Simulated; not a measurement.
How much do the gradients of AlN with Sb replacing N depend on the method?

Cell: a supercell of AlN (wurtzite type, P6_3mc) built from a COD entry, with the ions relaxed around the defect (PBE).

```
Al Sb N
1.0
     9.33900    0.00000    0.00000
    -3.11300    5.39187    0.00000
     0.00000    0.00000    9.96200
Al Sb N
24 1 23
Direct
  0.11066 0.33297 0.93045
  0.10997 0.33290 0.49531
  0.11702 0.83768 0.99967
  0.10596 0.82899 0.50428
  0.44091 0.32983 0.99907
  0.44994 0.33689 0.50498
  0.44295 0.83328 0.99979
  0.45315 0.84069 0.50441
  0.78011 0.33192 0.00116
  0.77540 0.34013 0.50425
  0.77807 0.83646 0.00186
  0.77337 0.82117 0.50376
  0.24162 0.14815 0.26848
  0.22716 0.16001 0.73785
  0.24729 0.71861 0.26835
  0.22910 0.68201 0.73779
  0.56068 0.17842 0.24963
  0.55802 0.16992 0.75538
  0.54567 0.65317 0.24923
  0.55600 0.66566 0.75504
  0.83846 0.12639 0.26998
  0.87744 0.15761 0.73668
  0.89318 0.67138 0.24815
  0.88874 0.66676 0.75625
  0.10078 0.32732 0.17080
  0.11090 0.33354 0.69603
  0.11861 0.83762 0.19398
  0.10472 0.82788 0.68900
  0.44706 0.32745 0.19043
  0.45034 0.33705 0.69148
  0.45676 0.85085 0.19275
  0.45354 0.84090 0.69129
  0.77333 0.33779 0.19217
  0.77590 0.34035 0.69124
  0.76399 0.81442 0.19316
  0.77441 0.82207 0.69117
  0.22655 0.16368 0.45562
  0.22770 0.15956 0.92399
  0.22862 0.67781 0.45571
  0.22922 0.68298 0.92435
  0.55667 0.16927 0.44045
  0.55712 0.16895 0.94371
  0.55366 0.66385 0.44033
  0.55394 0.66462 0.94432
  0.87851 0.15834 0.45684
  0.87609 0.15621 0.92351
  0.88923 0.66732 0.43912
  0.89148 0.66921 0.94674
```

Sites (sets of like atoms) are named by element and the number of their first atom in this list.

First run. Computed with an electronic-structure code: DFT, PBE, plane waves and PAW, scalar-relativistic, 420 eV cutoff, Γ-centred 3×4×2 k-points, Fermi–Dirac smearing 0.01 eV.

| site | atom | V_zz (10²¹ V/m²) | η |
| --- | --- | --- | --- |
| Al4 | 4 | -0.63 | 0.97 |
| Al6 | 6 | -0.35 | 0.97 |
| Al13 | 13 | -0.59 | 0.94 |
| Al15 | 15 | -0.65 | 0.73 |
| Al23 | 23 | -0.87 | 0.99 |
| Sb | 25 | 9.35 | 1.00 |
| N26 | 26 | 1.04 | 0.41 |
| N27 | 27 | -3.99 | 0.43 |
| N29 | 29 | -1.90 | 0.65 |
| N33 | 33 | -2.44 | 0.47 |
| N38 | 38 | -2.15 | 0.61 |
| N40 | 40 | -2.17 | 0.62 |
| N41 | 41 | -0.26 | 0.36 |
| N46 | 46 | -2.16 | 0.54 |

Second run. The same atoms and settings, except that the functional is r2SCAN and the cutoff is 500 eV.

Problem. Given the first result, estimate the second.

Solution. 

```tsv
site	atom	V_zz	η	change of V_zz
Al4	4	-0.63	0.91	0.00
Al6	6	0.35	0.95	–
Al13	13	-0.57	0.93	+0.02
Al15	15	-0.65	0.74	0.00
Al23	23	-0.89	1.00	-0.02
Sb	25	9.18	0.99	-0.17
N26	26	1.10	0.40	+0.06
N27	27	-4.10	0.43	-0.11
N29	29	-1.94	0.66	-0.04
N33	33	-2.51	0.47	-0.07
N38	38	-2.22	0.60	-0.07
N40	40	-2.25	0.61	-0.08
N41	41	-0.25	0.46	+0.01
N46	46	-2.25	0.54	-0.09
```

The largest change of V_zz along a kept axis is on Sb, from 9.35 to 9.18. In per cent, |V_zz| changes by -3 to +2 on Al, -2 on Sb, +2 to +6 on N (all sites that start above 0.5). On Al6 the largest principal value lies along another axis in the second run, so the two V_zz can't be compared directly. The table leaves out 34 of the 48 sites, with |V_zz| up to 2.86; their tensors move by 0.07 at most along any direction. The statements above cover all sites.

The defect repeats with the cell of 48 atoms, so it feels its images: sites between two images don't show the values beside a lone defect, and zeros or small values of η there can come from the images' arrangement. Al and N carry a gradient in the pure host already, so the values there aren't the defect's effect alone. Without spin–orbit coupling (the program notes it for Sb) the gradients can shift by some per cent, and by up to a factor of two, as the program warns.
For the first run: With these PAW files V_zz is typically within 2 to 3 % of all-electron values, but misses above 10 % occur on Sb. The cell keeps the host's lattice, where the PBE pressure is 14 GPa.
For the second run: With these PAW files V_zz is typically within 2 to 3 % of all-electron values, but misses above 10 % occur on Al, Sb. The cell keeps the host's lattice, where the r2SCAN pressure is 9 GPa.

Time and hardware: of two timed runs behind this (inputs of 48 atoms), the shorter took 6.4 min of wall time and the longer 12 min, on one thread of Arm Neoverse V2. Launch command: `dft run input.yaml --threads 1 --pin off --max-ram 3072MiB --backend cpu --events-out ev --progress --plain --runs-dir out`. The machines were shared, so the times are rough. The program was a development build.
